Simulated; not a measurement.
Crystal: TiPt.

```
Pt Ti
1.0
     3.19200    0.00000    0.00000
     0.00000    3.19200    0.00000
     0.00000    0.00000    3.19200
Pt Ti
1 1
Direct
  0.00000 0.00000 0.00000
  0.50000 0.50000 0.50000
```

Base run:

| Item | Value |
| --- | --- |
| Program | unnamed code |
| Functional | PBEsol |
| Potentials or basis | all-electron LAPW, scalar-relativistic |
| Cutoff | 254 eV (chosen from the basis error) |
| Basis error allowed | 0.001 eV/atom |
| k mesh | 8 × 8 × 8 |
| Occupations | fermi-dirac, width 0.05 eV |
| Spin | no spin polarisation |

Its results: pressure -8.8 GPa.

Question: The run is repeated on the same cell with these changes: functional from PBEsol to LDA. What comes out?

Answer: Pressure -13.3 GPa.

LDA binds more tightly than PBEsol, so the same cell stands under less pressure.

Two timed runs behind this (inputs of 2 atoms) took 32 s of wall time each, on one thread of Intel Xeon at 2.5 GHz (Skylake/Cascade Lake). The hosts were shared, and the program was a development build.
